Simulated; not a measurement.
Take a crystal in which Mg has been replaced by Hg on all its sites, with the cell rescaled by a rough guess (in some cases also distorted within its space group) and nothing relaxed:

```
Hg Cd
1.0
     3.27412    0.00000    0.00000
     0.00000    3.27412    0.00000
     0.00000    0.00000    3.78905
Hg Cd
1 1
Direct
  0.50000 0.50000 0.50000
  0.00000 0.00000 0.00000
```

All numbers below come from DFT PBE, scalar-relativistic, plane waves, PAW.

Plane waves to 420 eV, a k mesh through Γ of 12×12×12 on the computed 2-atom cell and Gaussian smearing (0.10 eV); no spin polarisation.

Will this cell want to expand or contract, and how hard?

The pressure is 10.5 GPa (positive in compression), so the cell would expand.

Is it a metal on this mesh?

Yes, a band crosses the Fermi level.

What is its energy against the elements in their standard states?

+0.124 eV/atom at this unrelaxed geometry, with the elements in the same functional.

Spin-orbit coupling is left out, which matters for the bands of heavy elements.

Cost: 3 timed runs behind this took 11 to 14 s of wall time each, on one thread (processor not recorded). Among them: PBE single point, 14 s. Launch command of the longest: `dft run input.yaml --threads 1 --pin off --max-ram 1331MiB --backend cpu --events-out ev --progress --plain --runs-dir out`. The program was a development build.
